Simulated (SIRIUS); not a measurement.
# LaP (Fm-3m) in SIRIUS: equation of state

How stiff is LaP in PBEsol, and what volume does it want? The cell is scaled to several volumes.

All numbers are computed with SIRIUS 7.10.0; they aren't measurements. Logs are shortened: lines on timing, memory, paths and dates and some standing lists are left out, and cuts for length are marked. The log counts tension as positive stress, the text compression.

## 1. Starting point

It takes space group Fm-3m (No. 225, cubic). The conventional cell has a = 6.025 Å, b = 6.025 Å, c = 6.025 Å, α = 90.00°, β = 90.00°, γ = 90.00°. Around La (site symmetry m-3m) lie 6 P at 3.01 Å. Around P (site symmetry m-3m) lie 6 La at 3.01 Å.

## 2. Single point, PBEsol, 25.70 Å³/atom (volume scaled by 0.94)

Contents of sirius.json:

```json
{
  "control": {
    "processing_unit": "cpu",
    "verbosity": 2,
    "num_bands_to_print": 15,
    "print_forces": true,
    "print_stress": true
  },
  "parameters": {
    "electronic_structure_method": "pseudopotential",
    "xc_functionals": ["XC_GGA_X_PBE_SOL", "XC_GGA_C_PBE_SOL"],
    "gk_cutoff": 10.5,
    "pw_cutoff": 21.0,
    "ngridk": [8, 8, 8],
    "shiftk": [0, 0, 0],
    "smearing": "fermi_dirac",
    "smearing_width": 0.0018374661,
    "num_bands": 15,
    "num_mag_dims": 0,
    "num_dft_iter": 100,
    "energy_tol": 1e-08,
    "density_tol": 1e-06
  },
  "iterative_solver": {
    "type": "davidson",
    "min_tolerance": 1e-09,
    "tolerance_scale": [0.1, 0.25]
  },
  "mixer": {
    "type": "anderson",
    "beta": 0.7,
    "max_history": 8
  },
  "settings": {
    "tol_ne": 1e-10,
    "pseudo_grid_cutoff": 6.5
  },
  "unit_cell": {
    "lattice_vectors": [
      [0.0, 5.576587751132, 5.576587751132],
      [5.576587751132, 0.0, 5.576587751132],
      [5.576587751132, 5.576587751132, 0.0]
    ],
    "atom_coordinate_units": "lattice",
    "atom_types": ["La", "P"],
    "atom_files": {
      "La": "La.json",
      "P": "P.json"
    },
    "atoms": {
      "La": [
        [0.0, 0.0, 0.0]
      ],
      "P": [
        [0.5, 0.5, 0.5]
      ]
    }
  }
}
```

Potentials or basis: PseudoDojo 0.4.1 PBEsol standard (scalar relativistic).

Started as:

```console
upf_to_json La.upf
upf_to_json P.upf
OMP_NUM_THREADS=1 sirius.scf --input=sirius.json --output=out.json --task=0
```

Log:

```text
[info] SIRIUS version : 7.10.0
[info] number of MPI ranks           : 1
[info] MPI grid                      : 1 1
[info] maximum number of OMP threads : 1
[fft] FFT context for density and potential
[fft] =====================================
[fft]   comm size                             : 1
[fft]   plane wave cutoff                     : 21
[fft]   grid size                             : 60 60 60   total : 216000
[fft]   grid limits                           : -29 30   -29 30   -29 30
[fft]   number of G-vectors within the cutoff : 27157
[fft]   local number of G-vectors             : 27157
[fft]   number of G-shells                    : 1411
[fft] FFT context for coarse grid
[fft] =====================================
[fft]   comm size                             : 1
[fft]   plane wave cutoff                     : 21
[fft]   grid size                             : 60 60 60   total : 216000
[fft]   grid limits                           : -29 30   -29 30   -29 30
[fft]   number of G-vectors within the cutoff : 27157
[fft]   local number of G-vectors             : 27157
[fft]   number of G-shells                    : 1411
[unit cell] lattice vectors
[unit cell]   a1 :       0.0000000000      5.5765877511      5.5765877511
[unit cell]   a2 :       5.5765877511      0.0000000000      5.5765877511
[unit cell]   a3 :       5.5765877511      5.5765877511      0.0000000000
[unit cell] reciprocal lattice vectors
[unit cell]   b1 :      -0.5633539350      0.5633539350      0.5633539350
[unit cell]   b2 :       0.5633539350     -0.5633539350      0.5633539350
[unit cell]   b3 :       0.5633539350      0.5633539350     -0.5633539350
[unit cell] unit cell volume :       346.84514287 [a.u.^3]
[unit cell] 1/sqrt(omega)    :         0.05369480
[unit cell] MT volume        :         0.00000000 ( 0.00%)
[unit cell] IT volume        :       346.84514287 (100.00%)
[unit cell] number of atom types : 2
[unit cell] type id : 0 symbol : La mt_radius :  18.110000 num_atoms : 1
[unit cell] type id : 1 symbol :  P mt_radius :  12.970000 num_atoms : 1
[... 329 lines left out ...]
[diagonalize] ik:   25   -0.797331   -0.215461   -0.208328   -0.202506    0.048807    0.290377    0.318813    0.320836    0.419109    0.459713    0.473392    0.475597    0.477637    0.482307    0.484064
[diagonalize] ik:   26   -0.797443   -0.215967   -0.209022   -0.200585    0.054976    0.277020    0.309498    0.321221    0.443451    0.448361    0.471332    0.474495    0.478106    0.482367    0.483655
[diagonalize] ik:   27   -0.797224   -0.215633   -0.205588   -0.204900    0.037788    0.320426    0.326123    0.327853    0.392332    0.467982    0.474169    0.477020    0.477342    0.482218    0.486101
[diagonalize] ik:   28   -0.797215   -0.210704   -0.210704   -0.206345    0.047437    0.291972    0.322309    0.322309    0.441035    0.441035    0.475589    0.475589    0.477660    0.482149    0.483164
[find] Charges and magnetic moments
[find] --------------------------------------------------------------------------------
[find] total charge          : 16.000000
[find] Energy
[find] --------------------------------------------------------------------------------
[find] valence_eval_sum               :      -0.89234023
[find] <rho|V^{XC}>                   :      -8.50927114
[find] <rho|E^{XC}>                   :     -10.42341517
[find] <mag|B^{XC}>                   :       0.00000000
[find] <rho|V^{H}>                    :       7.91692742
[find] one-electron contribution      :      -0.29999652 (Ha),      -0.59999303 (Ry)
[find] hartree contribution           :       3.95846371
[find] xc contribution                :     -10.42341517
[find] ewald contribution             :     -35.38276969
[find] PAW contribution               :       0.00000000
[find] smearing (-TS)                 :      -0.00012399
[find] SCF correction                 :      -0.00000013
[find] Total energy                   :     -42.14771779 (Ha),     -84.29543558 (Ry)
[find] Free energy (E-TS)             :     -42.14784178 (Ha),     -84.29568356 (Ry)
[find] band gap (eV)                  :       0.00000000
[find] Efermi                         :       0.35653156
[find] iteration : 12, RMS : 6.255637263558e-08, energy difference : -1.256339032807e-09
[find] Hartree energy of density residual : 2.191321724085e-12
[find] bands are converged : false
[find] iterative solver converged : true
[find] converged after 13 SCF iterations!
[find] Charges and magnetic moments
[find] --------------------------------------------------------------------------------
[find] total charge          : 16.000000
[find] Energy
[find] --------------------------------------------------------------------------------
[find] valence_eval_sum               :      -0.89234023
[find] <rho|V^{XC}>                   :      -8.50927114
[find] <rho|E^{XC}>                   :     -10.42341517
[find] <mag|B^{XC}>                   :       0.00000000
[find] <rho|V^{H}>                    :       7.91692742
[find] one-electron contribution      :      -0.29999652 (Ha),      -0.59999303 (Ry)
[find] hartree contribution           :       3.95846371
[find] xc contribution                :     -10.42341517
[find] ewald contribution             :     -35.38276969
[find] PAW contribution               :       0.00000000
[find] smearing (-TS)                 :      -0.00012399
[find] SCF correction                 :      -0.00000013
[find] Total energy                   :     -42.14771779 (Ha),     -84.29543558 (Ry)
[find] Free energy (E-TS)             :     -42.14784178 (Ha),     -84.29568356 (Ry)
[find] band gap (eV)                  :       0.00000000
[find] Efermi                         :       0.35653156
[ground_state] === stress tensor components [kbar] ===
[ground_state] === stress_kin ===
[ground_state] -6263.812009    0.000000    0.000000
[ground_state]     0.000000-6263.812009   -0.000000
[ground_state]     0.000000   -0.000000-6263.812009
[ground_state] === stress_har ===
[ground_state] -1119.250770    0.000000    0.000000
[ground_state]     0.000000-1119.250770   -0.000000
[ground_state]     0.000000   -0.000000-1119.250770
[ground_state] === stress_ewald ===
[ground_state] 10004.434827   -0.000000    0.000000
[ground_state]    -0.00000010004.434827    0.000000
[ground_state]     0.000000    0.00000010004.434827
[ground_state] === stress_vloc ===
[ground_state]  1314.655238   -0.000000    0.000000
[ground_state]    -0.000000 1314.655238    0.000000
[ground_state]     0.000000    0.000000 1314.655238
[ground_state] === stress_xc ===
[ground_state] -1603.559337    0.000000    0.000000
[ground_state]     0.000000-1603.559337   -0.000000
[ground_state]     0.000000   -0.000000-1603.559337
[ground_state] === stress_core ===
[ground_state]  3831.105020   -0.000000   -0.000000
[ground_state]    -0.000000 3831.105020    0.000000
[ground_state]    -0.000000    0.000000 3831.105020
[ground_state] === stress_nonloc ===
[ground_state] -6194.393577    0.000000   -0.000000
[ground_state]     0.000000-6194.393577   -0.000000
[ground_state]    -0.000000   -0.000000-6194.393577
[ground_state] === stress_us_nl ===
[ground_state] -6194.393577    0.000000   -0.000000
[ground_state]     0.000000-6194.393577   -0.000000
[ground_state]    -0.000000   -0.000000-6194.393577
[ground_state] === stress_total ===
[ground_state]   -30.820609    0.000000   -0.000000
[ground_state]     0.000000  -30.820609   -0.000000
[ground_state]    -0.000000   -0.000000  -30.820609
[ground_state] ==== total Forces in Ha/bohr =====
[ground_state] atom:    0, force:       0.0000000      0.0000000      0.0000000
[... 14 lines left out ...]
[ground_state] atom:    0, force:       0.0000000      0.0000000      0.0000000
[ground_state] atom:    1, force:       0.0000000      0.0000000      0.0000000
[~DFT_ground_state] local op. applied: 23127
[~DFT_ground_state] evp. work count: 7434.98
[~DFT_ground_state] number of iterative solver steps: 3925
```

Wall time 2.8 min (1 thread of Arm Neoverse V1, shared host); peak memory 0.72 GiB.

What came out:

- Free energy: -1146.9012 eV
- Pressure: 3.1 GPa
- Band gap on the k mesh: none (metal or under the smearing width)

(Continued in part 2 of 2.)
